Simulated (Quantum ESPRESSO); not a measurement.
Input of a Quantum ESPRESSO 7.5 run:

File pw.in:

```
&CONTROL
  calculation = 'scf'
  prefix = 'pwscf'
  outdir = './tmp'
  pseudo_dir = './pseudo'
  tprnfor = .true.
  tstress = .true.
  disk_io = 'nowf'
/
&SYSTEM
  ibrav = 0
  nat = 2
  ntyp = 2
  ecutwfc = 74
  nbnd = 10
  input_dft = 'pbe'
  occupations = 'smearing'
  smearing = 'fd'
  degauss = 0.00367493
/
&ELECTRONS
  conv_thr = 4d-10
  electron_maxstep = 120
  mixing_beta = 0.5
/
ATOMIC_SPECIES
Cs   132.9055 Cs.upf
H      1.0080 H.upf
CELL_PARAMETERS angstrom
   3.8184085400    0.0000000000    0.0000000000
   0.0000000000    3.8184085400    0.0000000000
   0.0000000000    0.0000000000    3.8184085400
ATOMIC_POSITIONS crystal
Cs    -0.0233590000    0.0171270000    0.0007430000
H      0.5060880000    0.4898560000    0.5097890000
K_POINTS automatic
4 4 4 0 0 0
```

Potentials or basis: PseudoDojo 0.4.1 SR LDA stringent.

Launch:

```bash
$ OMP_NUM_THREADS=2 pw.x -in pw.in > pw.out
```

Question: Estimate the pressure.

Answer: 0.4 GPa.

Question: Estimate the largest force.

Answer: 0.057 eV/Å.

Stress tensor (GPa, compression positive):
```
 0.41 -0.08  0.03
-0.08  0.41 -0.02
 0.03 -0.02  0.40
```

Caveat: the potentials were made for another functional, which shifts forces and pressure.

The PBE single point behind this (2 atoms in its input) took 38 s on 2 threads of Arm Neoverse V2. The host was shared with other jobs.
